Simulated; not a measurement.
# Na2OsO4: properties at the relaxed cell

An exercise on one series of results from a longer session: the logs are not shown, and one member is left open.

Computed with an electronic-structure code (DFT PBE, scalar-relativistic, plane waves, PAW, unless a step's input says otherwise).

1 further run of the same task is left out (set aside as unsound or not needed).

**The starting structure**

The structure is hexagonal, space group P-62m (No. 189). Conventional cell: a = 9.690 Å, b = 9.690 Å, c = 3.192 Å, α = 90.00°, β = 90.00°, γ = 120.00°. Na (site symmetry -62m) is surrounded by 6 O at 2.47 Å. Na (site symmetry -6) has 9 O at 2.54 to 2.83 Å as nearest neighbours. Na (site symmetry m2m) has 7 O at 2.29 to 2.63 Å as nearest neighbours. Os (site symmetry m2m) has 6 O at 1.80 to 2.05 Å as nearest neighbours. O (site symmetry m2m) has 2 Os at 2.05 Å and 4 Na at 2.47 to 2.63 Å as nearest neighbours. O (site symmetry m2m) is surrounded by 2 Os at 2.01 Å and 3 Na at 2.29 to 2.83 Å. O (site symmetry m) has 1 Os at 1.80 Å and 4 Na at 2.42 to 2.54 Å as nearest neighbours.

Coordinates:

```
Na Os O
1.0
     9.69002    0.00000    0.00000
    -4.84501    8.39181    0.00000
     0.00000    0.00000    3.19160
Na Os O
6 3 12
Direct
  0.00000 0.00000 0.00000
  0.66667 0.33333 0.50000
  0.33333 0.66667 0.50000
  0.30994 0.30994 0.50000
  0.69006 0.00000 0.50000
  0.00000 0.69006 0.50000
  0.67241 0.67241 0.00000
  0.32759 0.00000 0.00000
  0.00000 0.32759 0.00000
  0.80593 0.80593 0.50000
  0.19407 0.00000 0.50000
  0.00000 0.19407 0.50000
  0.54635 0.54635 0.50000
  0.45365 0.00000 0.50000
  0.00000 0.45365 0.50000
  0.56893 0.78319 0.00000
  0.21681 0.78574 0.00000
  0.21426 0.43107 0.00000
  0.78319 0.56893 0.00000
  0.78574 0.21681 0.00000
  0.43107 0.21426 0.00000
```

It goes back to an entry of the Materials Project.

This cell was relaxed beforehand with the same method: volume 12.36 Å³/atom, gap on the mesh 0.27 eV.

The first run:

Contents of input.yaml:

```yaml
crystal:
  lattice:
    - [9.5921380517, 0.0, 0.0]
    - [-4.7960690259, 8.3070352294, 0.0]
    - [0.0, 0.0, 3.1593598516]
  atoms:
    - { symbol: Na, position: [0.0, 0.0, 0.0] }
    - { symbol: Na, position: [0.6666666667, 0.3333333333, 0.5] }
    - { symbol: Na, position: [0.3333333333, 0.6666666667, 0.5] }
    - { symbol: Na, position: [0.3099373815, 0.3099373815, 0.5] }
    - { symbol: Na, position: [0.6900626185, 0.0, 0.5] }
    - { symbol: Na, position: [0.0, 0.6900626185, 0.5] }
    - { symbol: Os, position: [0.6724053493, 0.6724053493, 0.0] }
    - { symbol: Os, position: [0.3275946507, 0.0, 0.0] }
    - { symbol: Os, position: [0.0, 0.3275946507, 0.0] }
    - { symbol: O, position: [0.8059342006, 0.8059342006, 0.5] }
    - { symbol: O, position: [0.1940657994, 0.0, 0.5] }
    - { symbol: O, position: [0.0, 0.1940657994, 0.5] }
    - { symbol: O, position: [0.5463488919, 0.5463488919, 0.5] }
    - { symbol: O, position: [0.4536511081, 0.0, 0.5] }
    - { symbol: O, position: [0.0, 0.4536511081, 0.5] }
    - { symbol: O, position: [0.5689252436, 0.7831891317, 0.0] }
    - { symbol: O, position: [0.2168108683, 0.7857361119, 0.0] }
    - { symbol: O, position: [0.2142638881, 0.4310747564, 0.0] }
    - { symbol: O, position: [0.7831891317, 0.5689252436, 0.0] }
    - { symbol: O, position: [0.7857361119, 0.2168108683, 0.0] }
    - { symbol: O, position: [0.4310747564, 0.2142638881, 0.0] }
basis:
  ecutwfc: 420
kpoints:
  mp_grid: { grid: [6, 6, 12] }
hamiltonian:
  xc: pbe
scf:
  occupations: { method: gaussian, width: 0.02 }
output:
  forces: true
  stress: true
  eigenvalues: true
relax:
  adjacent_minimum: "off"
  f_tol: 0.01
  max_steps: 30
  cell: { stress_tol: 0.1, fix: [volume] }
```

Launch:

```bash
$ dft run input.yaml --threads 4 --pin off --max-ram 10240MiB --backend cpu --events-out ev --progress --plain --runs-dir out
```

Among the steps run: The cell scaled to 0.97 of its volume; The cell scaled to 1.03 of its volume; Volume × 0.94; The cell scaled to 1.06 of its volume; Volume × 0.91; The cell scaled to 1.10 of its volume; Volume × 0.88.

One table of the session follows, with a row left open; its other results are not shown here.

It belongs to the step «Fit of the equation of state». 

| volume (Å³/atom) | energy above the lowest point (meV/atom) | pressure (GPa) | gap on the mesh (eV) |
| --- | --- | --- | --- |
| 10.876 | 43.2 | 10.62 | 0.20 |
| 11.246 | ? | ? | ? |
| 11.617 | 9.5 | 4.36 | 0.24 |
| 11.988 | 2.3 | 2.00 | 0.25 |
| 12.359 | 0.0 | 0.03 | 0.27 |
| 12.729 | 1.9 | -1.64 | 0.28 |
| 13.100 | 7.3 | -3.03 | 0.29 |
| 13.594 | 19.0 | -4.55 | 0.31 |

Estimate the missing values for volume (Å³/atom) = 11.246.

Worked estimate for «energy above the lowest point (meV/atom)». A straight line through the neighbours (10.876, 43.2) and (11.617, 9.5) gives 43.2 + (9.5 − 43.2) × (11.246 − 10.876) / (11.617 − 10.876) = 26.4; a parabola fitted to 3 rows on both sides gives 23.2.

The run gave: energy above the lowest point (meV/atom): 22.7; pressure (GPa): 7.20; gap on the mesh (eV): 0.22. In «energy above the lowest point (meV/atom)» the line misses by +3.7 and the parabola by +0.5.

Wall times with 21 atoms in the input, where recorded: PBE fixed-volume relaxation (7 runs), 3 to 3.8 min each; PBE cell relaxation, 4.8 min. They ran on 4 threads of AMD EPYC 7R43 (Zen 3). The times give a sense of scale, and aren't a controlled comparison. The hosts were shared, and the program was a development build.
